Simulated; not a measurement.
## Na2H6PtO6, a database entry at a rescaled volume

```yaml
crystal:
  lattice:
    - [2.88855, 5.00311, 0.00000]
    - [-2.88855, 5.00311, 0.00000]
    - [0.00000, 0.00000, 4.71105]
  atoms:
    - { symbol: O, position: [0.29600, 0.72700, 0.25600] }
    - { symbol: O, position: [0.97700, 0.29600, 0.25600] }
    - { symbol: O, position: [0.72700, 0.97700, 0.25600] }
    - { symbol: O, position: [0.70400, 0.27300, 0.74400] }
    - { symbol: O, position: [0.02300, 0.70400, 0.74400] }
    - { symbol: O, position: [0.27300, 0.02300, 0.74400] }
    - { symbol: Pt, position: [0.00000, 0.00000, 0.00000] }
    - { symbol: Na, position: [0.33330, 0.33340, 0.00000] }
    - { symbol: Na, position: [0.66670, 0.66660, 0.00000] }
    - { symbol: H, position: [0.34600, 0.80300, 0.40400] }
    - { symbol: H, position: [0.85100, 0.34600, 0.40400] }
    - { symbol: H, position: [0.80300, 0.85100, 0.40400] }
    - { symbol: H, position: [0.65400, 0.19700, 0.59600] }
    - { symbol: H, position: [0.14900, 0.65400, 0.59600] }
    - { symbol: H, position: [0.19700, 0.14900, 0.59600] }
```

Level: PBE, no spin polarisation; 420 eV; 5×5×6 Γ-centred mesh; methfessel-paxton occupations (width 0.0526 eV); the program, fixed geometry.

(1) What is the character of the valence top and the conduction bottom?

(2) Which element gives electrons and which takes them?

(3) Where is the largest force?

(4) What is the band gap?

Origin: a database entry at a rescaled volume. Caveats: an odd or shifted mesh can miss the band edges, so this level's true gap may be smaller; no spin-orbit coupling, which can shift this gap by tenths of an eV; forces this large suggest misplaced atoms in the database entry; atoms or cell far from equilibrium.

Answers

(1) Within 0.7 eV of the edges, the states project mainly on O p (57 %) and Pt d (40 %) below the gap and on Pt d (47 %) and O p (42 %) above it.

(2) Bader charges in e: Na +0.87, H +0.58, Pt +1.55, O -1.13. In the mean Pt gives up most and O takes most.

(3) The largest is on O1 (and as large on other atoms): 2.64 eV/Å, components (0.77, -1.63, -1.93). It makes 167° with the line to a nearest neighbour, H10 at 0.94 Å, pointing away from it.

(4) The gap on the k mesh is 2.36 eV; the mesh may miss the band edges, so the true gap of this level can be smaller.

Timing: the run behind this (15 atoms in its input) needed 3.3 min of wall time on one thread (processor not recorded). The program was a development build.
